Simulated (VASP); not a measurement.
# S (R-3) in VASP: notebook

One crystal, S, is run at these levels: PBEsol+D4, PW91, LDA, BEEF-vdW; tasks: density of states, equation of state, Born charges and dielectric tensor, optical spectrum.

Program: VASP 6.6.1. These are calculated values, not measurements. Logs are shortened: lines on timing, memory, paths and dates and some standing lists are left out, and cuts for length are marked.

### Step 1. The structure

Symmetry: R-3, No. 148, trigonal system. The conventional cell has a = 10.818 Å, b = 10.818 Å, c = 4.280 Å, α = 90.00°, β = 90.00°, γ = 120.00°. Around S (site symmetry 1) lie 2 S at 2.06 Å.

This isn't the form of S at room conditions, which is orthorhombic, of S8 rings.

### Step 2. Density of states, PBEsol+D4 (volume scaled by 0.92)

Contents of run.py:

```python
from ase.calculators.vasp import Vasp
from ase.dft.dos import DOS
from ase.io import read

atoms = read('S.cif')
calc = Vasp(
    directory='calc',
    xc='pbesol',
    pp='PBE',
    setups={'base': 'minimal', 'S': '_h'},
    prec='Accurate',
    encut=900,
    ediff=1e-06,
    ismear=0,
    sigma=0.05,
    lreal=False,
    lasph=True,
    nelm=60,
    algo='Normal',
    isif=2,
    lwave=False,
    lcharg=False,
    ivdw=13,
    lorbit=11,
    kpts=[7, 7, 7],
    gamma=True,
)
atoms.calc = calc

print('energy (eV):', atoms.get_potential_energy())
print('free energy (eV):', atoms.get_potential_energy(force_consistent=True))
print('forces (eV/A):')
print(atoms.get_forces())
print('stress (eV/A^3, Voigt):', atoms.get_stress())
print('Fermi level (eV):', calc.get_fermi_level())
dos = DOS(calc, width=0.2, window=(-10, 10), npts=301)
print('E - E_F (eV), DOS (1/eV)')
for e, g in zip(dos.get_energies(), dos.get_dos()):
    print(f'{e:8.3f} {g:10.4f}')
```

Contents of S.cif:

```cif
data_S
_cell_length_a 6.23103025
_cell_length_b 6.23103025
_cell_length_c 6.23103025
_cell_angle_alpha 115.18970824
_cell_angle_beta 115.18970824
_cell_angle_gamma 115.18970824
_space_group_name_H-M_alt 'P1'
_space_group_name_Hall 'P 1'
_space_group_IT_number 1
loop_
_space_group_symop_operation_xyz
'x,y,z'
loop_
_atom_site_label
_atom_site_type_symbol
_atom_site_symmetry_multiplicity
_atom_site_Wyckoff_symbol
_atom_site_fract_x
_atom_site_fract_y
_atom_site_fract_z
_atom_site_occupancy
S1 S 1 a 0.8517000000 0.0827000000 0.7491000000 1
S2 S 1 a 0.0827000000 0.7491000000 0.8517000000 1
S3 S 1 a 0.7491000000 0.8517000000 0.0827000000 1
S4 S 1 a 0.1483000000 0.9173000000 0.2509000000 1
S5 S 1 a 0.9173000000 0.2509000000 0.1483000000 1
S6 S 1 a 0.2509000000 0.1483000000 0.9173000000 1
```

Potentials or basis: VASP PAW PBE potentials, release 64 (S_h).

On the command line:

```console
$ python run.py
```

Output:

```text
energy (eV): -26.74083767
free energy (eV): -26.74083767
forces (eV/A):
[[-0.48214549  0.88547588 -1.22251712]
 [ 1.00647944 -0.77689787 -0.94578474]
 [-1.13139212 -1.06495877 -0.31127898]
 [ 0.48214549 -0.88547588  1.22251712]
 [-1.00647944  0.77689787  0.94578474]
 [ 1.13139212  1.06495877  0.31127898]]
stress (eV/A^3, Voigt): [-0.04249458 -0.04020952 -0.01831203  0.00992198  0.00629793  0.00242913]
Fermi level (eV): 4.20282578
E - E_F (eV), DOS (1/eV)
 -10.000     0.0000
  -9.933     0.0003
  -9.867     0.0015
  -9.800     0.0068
  -9.733     0.0252
  -9.667     0.0759
[... 293 lines left out ...]
   9.933     0.0000
  10.000     0.0000
```

OUTCAR:

```text
ENCUT = 900.000000
   EDIFF = 1.00e-06
   GGA = PS
   PREC = Accurate
   ISIF = 2
   ISMEAR = 0
   LORBIT = 11
   NELM = 60
   IVDW = 13
[... 848 lines left out ...]
  FREE ENERGIE OF THE ION-ELECTRON SYSTEM (eV)
  ---------------------------------------------------
  free  energy   TOTEN  =       -26.7408376687 eV

  energy  without entropy=      -26.7408376687  energy(sigma->0) =      -26.74083767

 total charge

# of ion       s       p       d       tot
------------------------------------------
    1        0.844   1.231   0.000   2.075
    2        0.844   1.231   0.000   2.075
    3        0.844   1.231   0.000   2.075
    4        0.844   1.231   0.000   2.075
    5        0.844   1.231   0.000   2.075
    6        0.844   1.231   0.000   2.075
--------------------------------------------------
tot          5.062   7.388   0.000  12.450
```

Wall time 4.9 min (1 thread of Intel Xeon 6975P-C (Granite Rapids), shared host); peak memory 0.7 GiB.

What came out:

| Property | Result |
| --- | --- |
| Free energy | -26.7408 eV |
| Pressure | 5.4 GPa |
| Largest force | 1.585 eV/Å |
| Band gap on the k mesh | 2.26 eV, indirect (least direct gap 2.28 eV) |
| Valence electrons inside the program's atomic spheres | S 2.08 |
| Dispersion energy per atom | -0.167 eV |

Forces on the atoms (eV/Å):
```
S   -0.482  0.885 -1.223
S    1.006 -0.777 -0.946
S   -1.131 -1.065 -0.311
S    0.482 -0.885  1.223
S   -1.006  0.777  0.946
S    1.131  1.065  0.311
```

States per cell in windows of 1 eV (zero at the valence-band top; states under -8 eV left out):
| from (eV) | total | S2_p | S5_p | S3_p | S6_p | S1_p | S4_p |
| --- | --- | --- | --- | --- | --- | --- | --- |
| -8.0 | 0.00 | 0.00 | 0.00 | 0.00 | 0.00 | 0.00 | 0.00 |
| -7.0 | 2.84 | 0.14 | 0.14 | 0.14 | 0.14 | 0.14 | 0.14 |
| -6.0 | 3.87 | 0.16 | 0.16 | 0.16 | 0.16 | 0.16 | 0.16 |
| -5.0 | 3.20 | 0.14 | 0.14 | 0.14 | 0.14 | 0.14 | 0.14 |
| -4.0 | 4.09 | 0.19 | 0.19 | 0.19 | 0.19 | 0.19 | 0.19 |
| -3.0 | 0.00 | 0.00 | 0.00 | 0.00 | 0.00 | 0.00 | 0.00 |
| -2.0 | 5.88 | 0.29 | 0.29 | 0.29 | 0.29 | 0.29 | 0.29 |
| -1.0 | 3.88 | 0.21 | 0.21 | 0.21 | 0.21 | 0.21 | 0.21 |
| 0.0 | 0.24 | 0.01 | 0.01 | 0.01 | 0.01 | 0.01 | 0.01 |
| 1.0 | 0.00 | 0.00 | 0.00 | 0.00 | 0.00 | 0.00 | 0.00 |
| 2.0 | 3.41 | 0.12 | 0.12 | 0.12 | 0.12 | 0.12 | 0.12 |
| 3.0 | 4.22 | 0.18 | 0.18 | 0.18 | 0.18 | 0.18 | 0.18 |
| 4.0 | 0.37 | 0.02 | 0.02 | 0.02 | 0.02 | 0.02 | 0.02 |

Caveat: the PAW data sets were made with another functional, which shifts forces and pressure a little; an odd mesh through Γ misses points on the zone boundary, where band edges often lie.

### Step 3. Equation of state, PW91

Contents of run.py:

```python
from ase.calculators.vasp import Vasp
from ase.eos import EquationOfState
from ase.io import Trajectory
from ase.io import read
from ase.units import GPa

atoms = read('S.cif', primitive_cell=True, subtrans_included=False)
calc = Vasp(
    directory='calc',
    pp='PBE',
    setups='recommended',
    pp_version='54',
    prec='Accurate',
    encut=520,
    ediff=1e-07,
    ismear=0,
    sigma=0.1,
    lreal=False,
    lasph=True,
    nelm=60,
    algo='Normal',
    isif=2,
    lwave=False,
    lcharg=False,
    gga='91',
    kpts=[7, 7, 7],
    gamma=True,
)
atoms.calc = calc
cell = atoms.cell.copy()
volumes, energies = [], []
traj = Trajectory('eos.traj', 'w')
for x in [0.94, 0.96, 0.98, 1.0, 1.02, 1.04, 1.06]:
    atoms.set_cell(cell * x ** (1 / 3), scale_atoms=True)
    volumes.append(atoms.get_volume())
    energies.append(atoms.get_potential_energy())
    traj.write(atoms)
    print(f'{x:5.2f} {volumes[-1]:12.5f} {energies[-1]:14.6f}')

v0, e0, B = EquationOfState(volumes, energies, eos='birchmurnaghan').fit()
print(f'V0 = {v0:.4f} A^3, E0 = {e0:.6f} eV, B = {B / GPa:.2f} GPa')
```

Contents of S.cif:

```cif
data_S
_cell_length_a 10.81800000
_cell_length_b 10.81800000
_cell_length_c 4.28000000
_cell_angle_alpha 90.00000000
_cell_angle_beta 90.00000000
_cell_angle_gamma 120.00000000
_space_group_name_H-M_alt 'R-3'
_space_group_name_Hall '-R 3'
_space_group_IT_number 148
loop_
_space_group_symop_operation_xyz
'x,y,z'
'-x,-y,-z'
'-y,x-y,z'
'y,-x+y,-z'
'-x+y,-x,z'
'x-y,x,-z'
'x+2/3,y+1/3,z+1/3'
'-x+2/3,-y+1/3,-z+1/3'
'-y+2/3,x-y+1/3,z+1/3'
'y+2/3,-x+y+1/3,-z+1/3'
'-x+y+2/3,-x+1/3,z+1/3'
'x-y+2/3,x+1/3,-z+1/3'
'x+1/3,y+2/3,z+2/3'
'-x+1/3,-y+2/3,-z+2/3'
'-y+1/3,x-y+2/3,z+2/3'
'y+1/3,-x+y+2/3,-z+2/3'
'-x+y+1/3,-x+2/3,z+2/3'
'x-y+1/3,x+2/3,-z+2/3'
loop_
_atom_site_label
_atom_site_type_symbol
_atom_site_symmetry_multiplicity
_atom_site_Wyckoff_symbol
_atom_site_fract_x
_atom_site_fract_y
_atom_site_fract_z
_atom_site_occupancy
S1 S 18 f 0.6238666667 0.4787333333 0.2278333333 1
```

Potentials or basis: VASP PAW PBE potentials, release 54 (S).

On the command line:

```console
$ python run.py
```

Wall time 14 min (1 thread of Intel Xeon 6975P-C (Granite Rapids), shared host); peak memory 0.4 GiB.

It converged, with:

* Equilibrium volume: 25.20 Å³/atom
* Bulk modulus at fixed shape and positions: 51 GPa
* Pressure derivative of the bulk modulus: 4.2

Energy against volume, from the lowest point:
```csv
volume (Å³/atom),energy (meV/atom)
22.653,49.14
23.135,31.09
23.617,17.56
24.099,8.13
24.581,2.40
25.063,0.00
25.545,0.63
```

Caveat: the cell was scaled at fixed shape and fractional positions, which overstates the stiffness of a crystal with free parameters, most of all of layers and chains; the PAW data sets were made with another functional, which shifts forces and pressure a little.

### Step 4. Born charges and dielectric tensor, LDA

Contents of INCAR:

```
PREC     = Accurate       # precision mode
ENCUT    = 520            # plane-wave cutoff, eV
EDIFF    = 1E-8           # SCF threshold, eV
ISMEAR   = -1             # smearing method
SIGMA    = 0.05           # smearing width, eV
LREAL    = F              # projectors in reciprocal space
LASPH    = T              # aspherical terms in the spheres
NELM     = 100            # most SCF steps
ALGO     = Normal         # electronic algorithm
ISIF     = 2              # what is computed and relaxed
LWAVE    = F              # write WAVECAR
LCHARG   = F              # write CHGCAR
GGA      = CA             # functional
LEPSILON = T              # dielectric tensor by DFPT
```

Contents of KPOINTS:

```
regular mesh
0
Gamma
  7 7 7
```

Contents of POSCAR:

```
S
1.0
    5.4090000000      3.1228876060      1.4266666667
   -5.4090000000      3.1228876060      1.4266666667
    0.0000000000     -6.2457752121      1.4266666667
S
6
Direct
    0.8517000000      0.0827000000      0.7491000000
    0.0827000000      0.7491000000      0.8517000000
    0.7491000000      0.8517000000      0.0827000000
    0.1483000000      0.9173000000      0.2509000000
    0.9173000000      0.2509000000      0.1483000000
    0.2509000000      0.1483000000      0.9173000000
```

Potentials or basis: VASP PAW LDA potentials, release 64 (S).

On the command line:

```console
$ cat potpaw_LDA.64/S/POTCAR > POTCAR
$ mpirun -np 1 vasp_std > vasp.out
```

OUTCAR:

```text
PREC = Accurate
   ENCUT = 520
   EDIFF = 1E-8
   ISMEAR = -1
   LREAL = F
   LASPH = T
   NELM = 100
   ISIF = 2
   GGA = CA
   LEPSILON = T

 ion  position               nearest neighbor table
   1  0.852  0.083  0.749-   6 2.06   5 2.06
   2  0.083  0.749  0.852-   6 2.06   4 2.06
   3  0.749  0.852  0.083-   5 2.06   4 2.06
   4  0.148  0.917  0.251-   3 2.06   2 2.06
   5  0.917  0.251  0.148-   3 2.06   1 2.06
   6  0.251  0.148  0.917-   2 2.06   1 2.06

  LATTYP: Found a trigonal (rhomboedric) cell.
 ALAT       =     6.4066438778
 COS(alpha) =    -0.4256167551

  Lattice vectors:

 A1 = (   5.4090000000,   3.1228876060,   1.4266666667)
 A2 = (  -5.4090000000,   3.1228876060,   1.4266666667)
 A3 = (   0.0000000000,  -6.2457752121,   1.4266666667)
[... 870 lines left out ...]

 PIEZOELECTRIC TENSOR (including local field effects)  for field in x, y, z        (e  Angst)
          XX          YY          ZZ          XY          YZ          ZX
  --------------------------------------------------------------------------------
  x     0.00000     0.00000     0.00000     0.00000     0.00000     0.00000
  y     0.00000     0.00000     0.00000     0.00000     0.00000     0.00000
  z     0.00000     0.00000     0.00000     0.00000     0.00000     0.00000

 PIEZOELECTRIC TENSOR (including local field effects)  for field in x, y, z        (C/m^2)
          XX          YY          ZZ          XY          YZ          ZX
  --------------------------------------------------------------------------------
  x     0.00000     0.00000     0.00000     0.00000     0.00000     0.00000
  y     0.00000     0.00000     0.00000     0.00000     0.00000     0.00000
  z     0.00000     0.00000     0.00000     0.00000     0.00000     0.00000

 BORN EFFECTIVE CHARGES (including local field effects) (in |e|, cummulative output)
 ---------------------------------------------------------------------------------
 ion    1
    1    -0.27157     0.39068    -0.15513
    2     0.39068     0.27157    -0.15955
    3     0.03009    -0.13457     0.00000
 ion    2
    1    -0.20255    -0.43053    -0.06061
    2    -0.43053     0.20255     0.21412
    3    -0.13159     0.04123     0.00000
 ion    3
    1     0.47413     0.03985     0.21574
    2     0.03985    -0.47413    -0.05457
    3     0.10150     0.09334     0.00000
 ion    4
    1    -0.27157     0.39068    -0.15513
    2     0.39068     0.27157    -0.15955
    3     0.03009    -0.13457     0.00000
 ion    5
    1    -0.20255    -0.43053    -0.06061
    2    -0.43053     0.20255     0.21412
    3    -0.13159     0.04123     0.00000
 ion    6
    1     0.47413     0.03985     0.21574
    2     0.03985    -0.47413    -0.05457
    3     0.10150     0.09334     0.00000
```

Wall time 30 min (1 thread of Intel Xeon 6975P-C (Granite Rapids), shared host); peak memory 1.1 GiB.

Results:

```
Band gap on the k mesh                  : 2.01 eV, indirect (least direct gap 2.09 eV)
Electronic dielectric tensor (diagonal) : 6.06, 6.06, 3.69
Born charges (mean of the diagonal)     : S +0.00 e
```

Electronic dielectric tensor:
```
6.06 0.00 0.00
0.00 6.06 0.00
0.00 0.00 3.69
```

Born effective charge tensors (e):
atom 1, S
```
-0.27  0.39 -0.16
 0.39  0.27 -0.16
 0.03 -0.13  0.00
```
atom 2, S
```
-0.20 -0.43 -0.06
-0.43  0.20  0.21
-0.13  0.04  0.00
```
atom 3, S
```
 0.47  0.04  0.22
 0.04 -0.47 -0.05
 0.10  0.09  0.00
```
atom 4, S
```
-0.27  0.39 -0.16
 0.39  0.27 -0.16
 0.03 -0.13  0.00
```
atom 5, S
```
-0.20 -0.43 -0.06
-0.43  0.20  0.21
-0.13  0.04  0.00
```
atom 6, S
```
 0.47  0.04  0.22
 0.04 -0.47 -0.05
 0.10  0.09  0.00
```

Caveat: an odd mesh through Γ misses points on the zone boundary, where band edges often lie.

(Part 1 of 2 ends here.)
